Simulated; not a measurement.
Runs of the program on YN. It takes space group Fm-3m (No. 225, cubic). The conventional cell has a = 4.877 Å, b = 4.877 Å, c = 4.877 Å, α = 90.00°, β = 90.00°, γ = 90.00°. Y (site symmetry m-3m) has 6 N at 2.44 Å as nearest neighbours. Around N (site symmetry m-3m) lie 6 Y at 2.44 Å.

```csv
task,level,cell,k mesh,smearing,gap on the mesh (eV),pressure (GPa)
phonons,LDA,as given,7 × 7 × 7,fermi-dirac 0.05 eV,0.18,-
single point,PBE,as given,9 × 9 × 9,gaussian 0.029 eV,0.24,3.0
relaxation of cell and atoms,BLYP+D4,relaxed,9 × 9 × 9,fermi-dirac 0.05 eV,(a),0.0
single point,PBE,as given,9 × 9 × 9,gaussian 0.03 eV,0.24,3.0
```

Alike in all rows: potentials or basis built-in PAW; no spin polarisation; cutoff (eV) 420.

Estimate the missing entries.

(a) 0.39.

Caveats: odd divisions of the mesh miss points on the zone boundary, where band edges often lie, so the gap on the mesh can be too wide; the PAW data sets come from PBE, with cores solved anew for the run's functional, which leaves a small shift of forces and pressure (some runs); the plane-wave basis is chosen anew once the cell has moved, so the energies of steps on either side of that aren't comparable (some runs).

A k mesh can miss the band edges, and the runs leave out spin-orbit coupling on Y.

Wall-clock times: PBE single point (2 runs, 2 atoms), 0.49 to 0.6 s each; LDA phonon run, 2 s; BLYP+D4 cell relaxation (2 atoms), 2.5 s. They ran on 2 threads of Arm Neoverse V2. Each time covers all that its run computed. The hosts were shared with other jobs. The program was a development build.
